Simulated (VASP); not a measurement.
**BeSe: single point with PBE**

The system is BeSe.

```
Be Se
1.0
     0.00000    2.45573    2.70130
     2.45573    0.00000    2.70130
     2.45573    2.45573    0.00000
Be Se
1 1
Direct
  0.00000 0.00000 0.00000
  0.75000 0.75000 0.75000
```

```yaml
Program: VASP 6.6.1
Task: single point
Functional: PBE
Potentials_or_basis: VASP PAW PBE potentials, release 64 (Be, Se)
Cutoff: 520 eV
k_mesh: 8 × 8 × 8
Occupations: gaussian, width 0.05 eV
Spin: no spin polarisation
```

```
Pressure               : 5.5 GPa
Band gap on the k mesh : 2.10 eV, indirect (least direct gap 4.41 eV)
```

Stress tensor (GPa, compression positive):
```
 8.59  0.00  0.00
 0.00  8.59  0.00
 0.00  0.00 -0.60
```

Levels at points of the mesh, in eV from the valence-band top:
```
           k point  band 1  band 2  band 3  band 4  band 5  band 6  band 7  band 8
(0.00, 0.00, 0.00)  -14.30   -0.64    0.00    0.00    4.41    4.78    4.78    4.98
(0.50, 0.00, 0.00)  -12.83   -6.20   -1.82   -0.86    3.84    5.85    6.16    9.99
(0.50, 0.50, 0.00)  -12.61   -5.92   -2.49   -2.49    2.83    4.58   11.73   11.73
(0.50, 0.00, 0.50)  -12.18   -5.31   -3.32   -3.16    2.10    3.69   11.35   11.48
```

Run time: 15 s on 1 thread of AMD EPYC 9R45 96-Core Processor (Zen 5), with other jobs on the host, peak memory 0.13 GiB.

A k mesh can miss the band edges.
